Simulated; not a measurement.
**Mo2N: opening a crack plane**

Mo2N, R-3m, a = 2.881 Å, c = 14.973 Å. The structure is a Materials Project entry; whether it is the stable form wasn't checked. The program: r2SCAN, PAW, 500 eV, Γ-centred 18×18×3 mesh on 9 atoms, Gaussian smearing 0.15 eV; no spin polarisation. One cut on (001) per cell of 9 atoms is opened rigidly by x, between planes of Mo and Mo that stand 2.28 Å apart; y is the energy per area (7.186 Å², 1 eV/Å² = 16.02 J/m²).

| x (Å) | y (J/m²) |
| --- | --- |
| 0.00 | 0.000 |
| 0.25 | 0.481 |
| 0.50 | 1.508 |
| 0.75 | 2.669 |
| 1.00 | 3.745 |
| 1.50 | ? |
| 2.00 | 6.199 |
| 3.00 | 6.827 |
| 4.50 | 6.961 |
| 6.00 | 6.974 |

Question: Fit the universal binding curve y = W[1 − (1 + x/l) e^(−x/l)] to the other rows, give the peak stress, and predict the missing value.

Answer: Least squares gives W = 7.02 J/m² and l = 0.562 Å. The stress dy/dx peaks at x = l with W/(e l) = 46.0 GPa, for rigid faces. At x = 1.50: x/l = 2.669, y = 5.235 J/m². The run gave 5.318 J/m², so the fit is 0.083 J/m² too low, within twice the rms miss on the fitted rows (0.049 J/m²).

Cost: 12 runs of about 9.3 core-minutes in all, on Intel Xeon 6975P-C (Granite Rapids) (shared hosts).